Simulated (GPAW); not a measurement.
# InAs (F-43m) in GPAW: a series of runs, part 2 of 2

GPAW 26.7.0. The steps go on from the part before.

**5. Equation of state, MS2**

File run.py:

```python
from ase import Atoms
from ase.eos import EquationOfState
from ase.io import Trajectory
from ase.units import GPa
from gpaw import GPAW, PW

atoms = Atoms(['In', 'As'],
              cell=[[0.0, 3.018, 3.018],
                    [3.018, 0.0, 3.018],
                    [3.018, 3.018, 0.0]],
              scaled_positions=[[0.0, 0.0, 0.0],
                                [0.75, 0.75, 0.75]],
              pbc=True)

traj = Trajectory('eos.traj', 'w')
volumes, energies = [], []
for x in [0.94, 0.96, 0.98, 1.0, 1.02, 1.04, 1.06]:
    a = atoms.copy()
    a.set_cell(atoms.cell * x**(1 / 3), scale_atoms=True)
    calc = GPAW(mode=PW(600),
                xc='MGGA_X_MS2+GGA_C_REGTPSS',
                kpts={'size': (6, 6, 6), 'gamma': True},
                occupations={'name': 'fermi-dirac', 'width': 0.05},
                nbands=18,
                convergence={'density': 1e-05, 'energy': 1e-05},
                maxiter=150,
                txt=f'eos-{x:.2f}.txt')
    a.calc = calc
    energies.append(a.get_potential_energy(force_consistent=True))
    volumes.append(a.get_volume())
    p = -a.get_stress()[:3].mean() / GPa
    calc.write(f'eos-{x:.2f}.gpw')
    traj.write(a)
    print(f'{x:.2f} {volumes[-1]:10.4f} A^3 {energies[-1]:14.6f} eV {p:9.3f} GPa', flush=True)

v0, e0, B = EquationOfState(volumes, energies, eos='birchmurnaghan').fit()
print(f'V0 = {v0:.4f} A^3, E0 = {e0:.6f} eV, B0 = {B / GPa:.2f} GPa')
```

Potentials or basis: GPAW PAW data sets (gpaw-data 1.2.1), pw.

On the command line:

```sh
OMP_NUM_THREADS=1 python run.py
```

Log:

```text
__  _  _
 | _ |_)|_||  |
 |__||  | ||/\| - 26.7.0

Input parameters:
  mode=PW(ecut=600.0),
  convergence={'density': 1e-05, 'energy': 1e-05},
  kpts=MonkhorstPack(size=(6, 6, 6), gamma=True),
  maxiter=150,
  nbands=18,
  occupations=Occupations(name='fermi-dirac', width=0.05),
  xc=XC(name='MGGA_X_MS2+GGA_C_REGTPSS')

Diagonalizing LCAO Hamiltonian
Converting LCAO to pw mode

                     As

       In

Atoms  # Å, Bohr magnetons
|   | symbol |        x |        y |        z |    initial magnetic moments |
|---|--------|----------|----------|----------|-----------------------------|
| 0 |     In | 0.000000 | 0.000000 | 0.000000 | ( 0.0000,  0.0000,  0.0000) |
| 1 |     As | 4.434586 | 4.434586 | 4.434586 | ( 0.0000,  0.0000,  0.0000) |

Unit cell  # Å
| periodic |        x |        y |        z |  lengths |    angles |
|----------|----------|----------|----------|----------|-----------|
|      yes | 0.000000 | 2.956391 | 2.956391 | 4.180968 | 60.000000 |
|      yes | 2.956391 | 0.000000 | 2.956391 | 4.180968 | 60.000000 |
|      yes | 2.956391 | 2.956391 | 0.000000 | 4.180968 | 60.000000 |

Number of symmetries: 24
Symmetry operations  # r_c * U_cc + t_c -> r_c
|    | kind |            matrix            |
|----|------|------------------------------|
|  0 |  E   |  1, 0, 0,  0, 1, 0,  0, 0, 1 |
|  1 |  σ   |  1, 0, 0,  0, 0, 1,  0, 1, 0 |
|  2 |  σ   |  1, 0,-1,  0, 1,-1,  0, 0,-1 |
|  3 |  C3  |  1, 0,-1,  0, 0,-1,  0, 1,-1 |
|  4 |  C3  |  1,-1, 0,  0,-1, 1,  0,-1, 0 |
|  5 |  σ   |  1,-1, 0,  0,-1, 0,  0,-1, 1 |
|  6 |  σ   |  0, 1, 0,  1, 0, 0,  0, 0, 1 |
|  7 |  C3  |  0, 1, 0,  0, 0, 1,  1, 0, 0 |
|  8 |  C2  |  0, 1,-1,  1, 0,-1,  0, 0,-1 |
|  9 |  S4  |  0, 1,-1,  0, 0,-1,  1, 0,-1 |
| 10 |  C3  |  0, 0, 1,  1, 0, 0,  0, 1, 0 |
| 11 |  σ   |  0, 0, 1,  0, 1, 0,  1, 0, 0 |
| 12 |  S4  |  0, 0,-1,  1, 0,-1,  0, 1,-1 |
| 13 |  C3  |  0, 0,-1,  0, 1,-1,  1, 0,-1 |
| 14 |  S4  |  0,-1, 1,  1,-1, 0,  0,-1, 0 |
| 15 |  C2  |  0,-1, 1,  0,-1, 0,  1,-1, 0 |
| 16 |  C3  |  0,-1, 0,  1,-1, 0,  0,-1, 1 |
| 17 |  S4  |  0,-1, 0,  0,-1, 1,  1,-1, 0 |
| 18 |  S4  | -1, 1, 0, -1, 0, 1, -1, 0, 0 |
| 19 |  C3  | -1, 1, 0, -1, 0, 0, -1, 0, 1 |
| 20 |  C3  | -1, 0, 1, -1, 1, 0, -1, 0, 0 |
| 21 |  S4  | -1, 0, 1, -1, 0, 0, -1, 1, 0 |
| 22 |  σ   | -1, 0, 0, -1, 1, 0, -1, 0, 1 |
| 23 |  C2  | -1, 0, 0, -1, 0, 1, -1, 1, 0 |

BZ-sampling:
  Number of BZ points: 216
  Number of IBZ points: 16

  Monkhorst-Pack size: [6, 6, 6]
  Monkhorst-Pack shift: [0.08333333333333333, 0.08333333333333333, 0.08333333333333333]

K-points  # in reciprocal-cell coordinates
|     |                                coordinates |     weight |
|-----|--------------------------------------------|------------|
|   0 | (  0.00000000,   0.00000000,   0.00000000) | 0.00462963 |
|   1 | (  0.16666667,   0.16666667,   0.00000000) | 0.02777778 |
|   2 | (  0.16666667,   0.16666667,   0.16666667) | 0.03703704 |
|   3 | (  0.33333333,   0.16666667,   0.16666667) | 0.05555556 |
|   4 | (  0.33333333,   0.33333333,  -0.33333333) | 0.05555556 |
|   5 | (  0.33333333,   0.33333333,   0.00000000) | 0.02777778 |
|   6 | (  0.33333333,   0.33333333,   0.16666667) | 0.11111111 |
|   7 | (  0.33333333,   0.33333333,   0.33333333) | 0.03703704 |
|   8 | (  0.50000000,   0.33333333,  -0.33333333) | 0.11111111 |
|   9 | (  0.50000000,   0.33333333,  -0.16666667) | 0.05555556 |
| ... |                                            |            |
|  15 | (  0.50000000,   0.50000000,   0.50000000) | 0.01851852 |

Plane wave coefficients: 1759
Cutoff: 600.0 eV

Spin-components: 1 (collinear spins)
Bands:           18
Projectors:      11
Spin-degeneracy: 2
Datatype:        complex128

Parallelization:
  kpt:    1
  domain: 1
  band:   1

Density:
  Valence electrons: 18.0
  Components: 1
  Grid points: [24 24 24]
  Charge: 0.0  # |e|

Potential:
  Grid points: [24 24 24]

species:
  In:
    name:    Indium
    Z:       49.0
    valence: 13
    core:    36
    charge:  0.0  # [|e|]
    compensation charges:
      type: gauss
      rc: 0.36  # [Å]
      lmax: 2
    cutoffs:
      filter: 2.09  # [Å]
      core: 2.48  # [Å]
    projectors
    | kind |    occ | energy [eV] | rcut [Å] |
    |------|--------|-------------|----------|
    |   5s |  2.000 |      -8.203 |    1.185 |
    |   5p |  1.000 |      -2.521 |    1.244 |
    |   4d | 10.000 |     -18.629 |    1.148 |
    |    s |        |      19.008 |    1.185 |
    |    p |        |      24.691 |    1.244 |
    |    d |        |       8.583 |    1.148 |

    Using partial waves for In as LCAO basis

  As:
    name:    Arsenic
    Z:       33.0
    valence: 5
    core:    28
    charge:  0.0  # [|e|]
    compensation charges:
      type: gauss
      rc: 0.33  # [Å]
      lmax: 2
    cutoffs:
      filter: 1.87  # [Å]
      core: 2.96  # [Å]
    projectors
    | kind |    occ | energy [eV] | rcut [Å] |
    |------|--------|-------------|----------|
    |   4s |  2.000 |     -14.487 |    1.058 |
    |   4p |  3.000 |      -5.196 |    1.058 |
    |    s |        |      12.725 |    1.058 |
    |    p |        |      22.016 |    1.058 |
    |    d |        |       0.000 |    1.058 |

    Using partial waves for As as LCAO basis

Reference energy: -221478.393260  # eV

eigensolver:
  PPCG
  Converge bands: occupied
  niter=2

density mixing:
  MSR1-Mixer
  Pratt-step length: 0.05
  Maximum mixing coefficient: 0.75
  Old densities: 10
  SVD Regularization: 0.005
  Good broyden scale: 1.0
  Trust region scale: 1.0
  Backstep threshold: 4.0
  History deletion threshold: 6.0
  Fourier metric: weight=20.0, sigma=0.015

occupation numbers:
  Fermi-Dirac:
    width: 0.0500  # eV

poisson solver:
  ecut: 4800.0  # eV

xc functional:
  name: MGGA_X_MS2+GGA_C_REGTPSS with 2 nearest neighbor stencil

convergence criteria:
- Maximum integral of absolute [dens]ity change: 1e-05 electrons / valence electron
- Maximum [total energy] change in last 3 cyles: 1e-05 eV / valence electron
- Maximum integral of absolute [eigenst]ate change: 4e-08 eV^2 / valence electron
maximum number of iterations: 150

SCF iterations
|iter     | |      energy | eigst |  dens |
|---------|-|-------------|-------|-------|
|iter:   1| |  -10.111957 | +0.14 |       |
|iter:   2| |   -2.421270 | -0.39 | -1.16 |
|iter:   3| |   -2.295592 | -2.36 | -1.19 |
|iter:   4| |   -2.261886 | -2.34 | -1.33 |
|iter:   5| |   -2.284151 | -2.38 | -1.50 |
|iter:   6| |   -2.293601 | -2.67 | -1.69 |
|iter:   7| |   -2.292385 | -3.70 | -2.05 |
|iter:   8| |   -2.292114 | -4.57 | -2.27 |
|iter:   9| |   -2.291737 | -4.83 | -2.43 |
|iter:  10| |   -2.291584 | -5.21 | -2.70 |
|iter:  11| |   -2.291541 | -5.61 | -3.06 |
|iter:  12| |   -2.291540c| -6.87 | -3.94 |
|iter:  13| |   -2.291541c| -8.43c| -4.65 |
|iter:  14| |   -2.291541c| -8.55c| -5.39c|

Converged in 14 steps
Energy contributions relative to reference atoms: (reference = -221478.393260)

Energy contributions:
  Kinetic:          29.292325
  Coulomb:         -25.793178
  Zero:              0.010242
  External:          0.000000
  Xc:               -5.800877
  Entropy:          -0.000105
  Spinorbit:         0.000000
  ----------------------------
  Free energy:      -2.291593
  Extrapolated:     -2.291541

dipole moment: (-16.529372, -16.529372, -16.529372)  # |e|*Ang

Fermi level: 5.651
Eigenvalues  # (at kpt = [0.000, 0.000, 0.000])
| band index |      eig [eV] | occ [0-2] |
|------------|---------------|-----------|
|          0 |        -9.140 |     2.000 |
|          1 |        -9.140 |     2.000 |
|          2 |        -9.140 |     2.000 |
|          3 |        -8.973 |     2.000 |
|          4 |        -8.973 |     2.000 |
|          5 |        -7.036 |     2.000 |
[... 10 lines left out ...]
|         16 |        16.080 |     0.000 |
|         17 |        16.080 |     0.000 |

Gap: 0.441 eV
Transition (v -> c):
  (s=0, k=0, n=8, [0.00, 0.00, 0.00]) -> (s=0, k=0, n=9, [0.00, 0.00, 0.00])
No difference between direct/indirect transitions

Stress tensor  # eV/Ang^3
|         x |         y |         z |
|-----------|-----------|-----------|
| -0.039112 | -0.000000 | -0.000000 |
| -0.000000 | -0.039112 | -0.000000 |
| -0.000000 | -0.000000 | -0.039112 |

# Writing to eos-0.94.gpw (mode='')
```

What came out:

```
Equilibrium volume : 28.26 Å³/atom (rough: see the caveat)
Bulk modulus       : 56 GPa (rough)
```

Energy against volume, from the lowest point:
```csv
volume (Å³/atom),energy (meV/atom)
25.840,43.31
26.389,24.67
26.939,11.64
27.489,3.63
28.039,0.00
28.588,0.31
29.138,4.19
```

Caveat: the PAW data sets were made with another functional, which shifts forces and pressure a little.
